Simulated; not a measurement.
The system is ScF3.

```xyz
4
Lattice="4.0125 0.0000 0.0000 0.0000 4.0125 0.0000 0.0000 0.0000 4.0125" Properties=species:S:1:pos:R:3 pbc="T T T"
Sc    0.0000    0.0000    0.0000
F     0.0000    0.0000    2.0062
F     0.0000    2.0062    0.0000
F     2.0062    0.0000    0.0000
```

Base run:

```yaml
Program: an electronic-structure code
Functional: PBE
Potentials_or_basis: built-in PAW
Cutoff: "420 eV (not typed: the program's choice for these potentials)"
k_mesh: 7 × 7 × 7
Occupations: fermi-dirac, width 0.05 eV
Spin: no spin polarisation
```

Its results: band gap on the k mesh 6.37 eV, indirect (least direct gap 6.87 eV); pressure 3.7 GPa.

Q: The run is repeated on the same cell with these changes: potentials or basis from built-in PAW to SPMS NC; cutoff from 420 eV (not typed: the program's choice for these potentials) to 1007 eV (not typed: the program's choice for these potentials). What comes out?

A: Band gap on the k mesh 6.46 eV, indirect (least direct gap 6.97 eV); pressure 3.6 GPa.

Run times: of two timed runs behind this (PBE band structure; inputs of 4 atoms), the shorter took 3.4 s of wall time and the longer 8.4 s, on 2 threads of Arm Neoverse V1. The hosts were shared, and the program was a development build.
